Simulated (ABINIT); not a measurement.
**PbS (Galena) in ABINIT: the effect of target pressure**

PbS (Galena):

```
CELL_PARAMETERS angstrom
0.00000 2.96575 2.96575
2.96575 0.00000 2.96575
2.96575 2.96575 0.00000
ATOMIC_POSITIONS crystal
Pb 0.00000 0.00000 0.00000
S 0.50000 0.50000 0.50000
```

Alike in all runs:

```yaml
Program: ABINIT 10.8.3 (patched build)
Task: relaxation of cell and atoms
Functional: PBE
Potentials_or_basis: JTH PAW PBE v2.0
Cutoff: 599 eV
k_mesh: 8 × 8 × 8
Occupations: fermi-dirac, width 0.05 eV
Spin: no spin polarisation
```

Each run relaxes the cell or the atoms first.

One run gave: relaxed volume 25.06 Å³/atom; gap on the mesh 0.20 eV. Which target pressure did it use?
A. 0 GPa
B. 10 GPa
C. 20 GPa
D. 30 GPa
E. 5 GPa

E.

| target pressure | relaxed volume (Å³/atom) | gap on the mesh (eV) |
| --- | --- | --- |
| 0 GPa | 27.15 | 0.50 |
| 5 GPa | 25.06 | 0.20 |
| 10 GPa | 23.56 | 0.08 |
| 20 GPa | 21.49 | 0.58 |
| 30 GPa | 20.06 | 0.90 |

Caveats: spin-orbit coupling is left out, which as a rule narrows the gap of such compounds by several tenths of an eV; the volume moved by over 15 % (some runs).

A k mesh can miss the band edges.

Cost: 5 timed runs behind this (PBE cell relaxation; inputs of 2 atoms) took 1.8 to 2.6 min of wall time each (median 2 min), on one thread of Arm Neoverse V2. Launch command: `abinit run.abi > log 2>&1`. The hosts were shared with other jobs, which can slow a run.
